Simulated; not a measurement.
The system is LaNiC2.

```
La Ni C
1.0
     3.99680    0.00000    0.00000
     0.00000    2.26940    3.05973
     0.00000   -2.26940    3.05973
La Ni C
1 1 2
Direct
  0.00000 0.00054 0.00054
  0.50000 0.61158 0.61158
  0.50000 0.15180 0.45108
  0.50000 0.45108 0.15180
```

The cell is a database's computed one.

Base run:

```yaml
Program: an electronic-structure code
Functional: LDA
Potentials_or_basis: built-in PAW
Cutoff: 420 eV
Density_cutoff: 1680 eV
k_mesh: 7 × 7 × 7
Occupations: fermi-dirac, width 0.05 eV
Spin: collinear spin, ferromagnetic start
Starting_moments: "[0.0, 1.0, 0.0, 0.0] μB"
```

Its results: band gap on the k mesh none (metal or under the smearing width); pressure -7.5 GPa; net moment 0.00 μB per cell; largest force 0.062 eV/Å.

Task: The run is repeated on the same cell with these changes: hubbard terms from none to La f U = 8 eV, Ni d U = 1 eV; hubbard projectors from none to ortho-atomic (the default). What comes out?

Result: Band gap on the k mesh none (metal or under the smearing width); pressure -5.0 GPa; net moment 0.00 μB per cell; largest force 0.238 eV/Å.

Caveats: the PAW data sets come from PBE, with cores solved anew for the run's functional, which leaves a small shift of forces and pressure; the magnetic or orbital state may not be the lowest (some runs); the U is typed as a test and isn't derived for this compound (some runs).

Not every run made on this cell is shown here.

Wall-clock times with 4 atoms in the input: LDA+U band structure, 26 s; LDA band structure, 28 s. They ran on 2 threads of AMD EPYC 7B13 (Zen 3). Launch command: `dft run input.yaml --threads 2 --pin off --max-ram 5120MiB --backend cpu --events-out ev --progress --plain --runs-dir out`. This isn't a like-for-like benchmark. The hosts were shared with other jobs. The program was a development build.
